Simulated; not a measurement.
The system is LiSi.

```
CELL_PARAMETERS angstrom
0.00000 3.11061 3.11061
3.11061 0.00000 3.11061
3.11061 3.11061 0.00000
ATOMIC_POSITIONS crystal
Si 0.50000 0.50000 0.50000
Si 0.75000 0.75000 0.75000
Li 0.25000 0.25000 0.25000
Li 0.00000 0.00000 0.00000
```

The cell comes from a database or a generator and needn't be the stable form of this composition.

```yaml
Program: an electronic-structure code
Task: single point
Functional: PBE
Potentials_or_basis: built-in PAW
Cutoff: "420 eV (not typed: the program's choice for these potentials)"
k_mesh: 7 × 7 × 7
Occupations: fermi-dirac, width 0.05 eV
Spin: no spin polarisation
```

On this cell: pressure -0.1 GPa; largest force zero by symmetry; band gap on the k mesh none (metal or under the smearing width).

The same run follows on a disturbed copy (atoms moved at random, drawn with an rms of 0.05 Å):

```xyz
4
Lattice="0.0000 3.1106 3.1106 3.1106 0.0000 3.1106 3.1106 3.1106 0.0000" Properties=species:S:1:pos:R:3 pbc="T T T"
Si    2.9921    3.0965    3.1609
Si    4.6387    4.6668    4.6997
Li    1.5199    1.5536    1.5977
Li   -0.0200    0.0087   -0.0268
```

Question: What does the disturbed cell give?

Answer: The energy (extrapolated to zero smearing) moves by +0.3 meV/atom; pressure -0.1 GPa; largest force 0.187 eV/Å; band gap on the k mesh none (metal or under the smearing width).

Forces on the atoms (eV/Å):
```
Si  -0.029 -0.044  0.051
Si   0.132  0.057 -0.120
Li  -0.101 -0.011 -0.049
Li  -0.002 -0.002  0.118
```

Stress tensor (GPa, compression positive):
```
 0.15  0.14 -0.05
 0.14 -0.22  0.06
-0.05  0.06 -0.29
```

Of two timed runs behind this (PBE single point; inputs of 4 atoms), the shorter needed 0.87 s of wall time and the longer 9.1 s, on 2 threads of Arm Neoverse V1. Launch command: `dft run input.yaml --threads 2 --pin off --max-ram 5120MiB --backend cpu --events-out ev --progress --plain --runs-dir out`. The hosts were shared with other jobs. The program was a development build.
